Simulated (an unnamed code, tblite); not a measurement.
# MgSe with GFN1-xTB from a Python script

These are simulated results from tblite 0.8.0, not measurements. The cell began as a database structure and was relaxed with r2SCAN in plane waves (unnamed code). All runs are without spin polarisation.

The symmetry is F-43m (No. 216, cubic); conventional cell a = 5.947 Å, 26.29 Å³ an atom. Mg has 4 Se at 2.58 Å; Se has 4 Mg at 2.58 Å.

tblite solves periodic systems at the zone centre alone, so the script builds a cluster of 2×2×2 conventional cells (64 atoms), which folds in a coarse mesh of k points.

run.py reads:

```python
import json
from ase import Atoms
from ase.build import make_supercell
from ase.units import Bohr, GPa, Hartree
from tblite.interface import Calculator

atoms = Atoms(['Mg', 'Se'],
              cell=[[0.0, 2.97354065, 2.97354065], [2.97354065, 0.0, 2.97354065], [2.97354065, 2.97354065, 0.0]],
              scaled_positions=[[0.0, 0.0, 0.0], [0.25, 0.25, 0.25]],
              pbc=True)
cluster = make_supercell(atoms, [[-2, 2, 2], [-2, -2, 2], [2, -2, 2]])
calc = Calculator('GFN1-xTB', cluster.numbers, cluster.positions / Bohr, lattice=cluster.cell[:] / Bohr, periodic=cluster.pbc)
calc.set('temperature', 0.02 / Hartree)
calc.set('max-iter', 150)
res = calc.singlepoint()
levels = res.get('orbital-energies') * Hartree
nv = round(res.get('orbital-occupations').sum() / 2)
cells = len(cluster) // len(atoms)
out = {'energy_per_cell': res.get('energy') * Hartree / cells, 'homo': levels[nv - 1], 'lumo': levels[nv],
       'stress': (-res.get('virial') * Hartree / cluster.get_volume() / GPa).tolist(), 'charges': res.get('charges')[:len(atoms)].tolist(), 'electrons': 2 * nv / cells}
json.dump(out, open('results.json', 'w'))
for key, value in out.items():
    print(key, value)
```

Command: `python run.py`.

Output:

```
------------------------------------------------------------
  cycle        total energy    energy error   density error
------------------------------------------------------------
      1     -132.1391822626  -1.3187039E+02   7.5808398E-01
      2     -133.3686274742  -1.2294452E+00   2.9800835E-01
      3     -133.4268341346  -5.8206660E-02   2.3365730E-01
      4     -133.5320016107  -1.0516748E-01   4.3306626E-02
      5     -133.5474184679  -1.5416857E-02   5.2246454E-03
      6     -133.5476173138  -1.9884585E-04   1.3754558E-03
      7     -133.5476185933  -1.2795475E-06   1.4463811E-03
      8     -133.5476320307  -1.3437345E-05   7.6914239E-04
      9     -133.5476368760  -4.8453912E-06   2.2397241E-04
     10     -133.5476373296  -4.5352445E-07   1.7026030E-05
------------------------------------------------------------

energy_per_cell -113.56300975053541
homo -9.51593403330978
lumo -9.515934033309737
stress [[-1.7055884561881718, -7.239919674638858e-07, 7.239920845725041e-07], [-7.239919673016675e-07, -1.705588456188355, 7.239919720697908e-07], [7.239920842649102e-07, 7.239919719706266e-07, -1.7055884561882217]]
charges [0.2651177752483147, -0.26511658429066415]
electrons 8.0
```

The cycle table is in hartree for the whole cluster, and the lines after it are in eV (the energy for one cell). The printed stress is in GPa and positive in compression, and the pressure is its mean diagonal.

GFN1-xTB gives no gap at the points read. On the same cell, plane-wave PBE (unnamed code, 8×8×8 k points and the special points) gives a gap of 2.65 eV and r2SCAN a gap of 3.33 eV; on shared hosts these took about 3.2 and 8.2 core-seconds on the 2-atom cell. Semilocal gaps usually lie below measured ones. This method closes a gap that PBE finds, a failure in kind.

The same script was run on cells scaled at fixed shape and fractional coordinates:

```json
{"volume (Å³/atom)": "23.14", "energy (meV/atom)": "19.7", "pressure (GPa, positive in compression)": "4.49", "gap (eV)": "0.03"}
{"volume (Å³/atom)": "24.71", "energy (meV/atom)": "-5.2", "pressure (GPa, positive in compression)": "0.82", "gap (eV)": "0.00"}
{"volume (Å³/atom)": "26.29", "energy (meV/atom)": "0.0", "pressure (GPa, positive in compression)": "-1.71", "gap (eV)": "0.00"}
{"volume (Å³/atom)": "27.87", "energy (meV/atom)": "26.0", "pressure (GPa, positive in compression)": "-3.48", "gap (eV)": "0.00"}
{"volume (Å³/atom)": "29.45", "energy (meV/atom)": "66.9", "pressure (GPa, positive in compression)": "-4.73", "gap (eV)": "0.00"}
```

A Birch-Murnaghan fit puts the minimum at 25.17 Å³/atom, 4.3 % below the given cell, with a bulk modulus of 43.4 GPa at fixed shape.

xTB was fitted mostly to molecules, and a small cluster samples few k points, so gaps, pressures and kinks along a curve can be far from a solid's.

Spin-orbit coupling is left out.
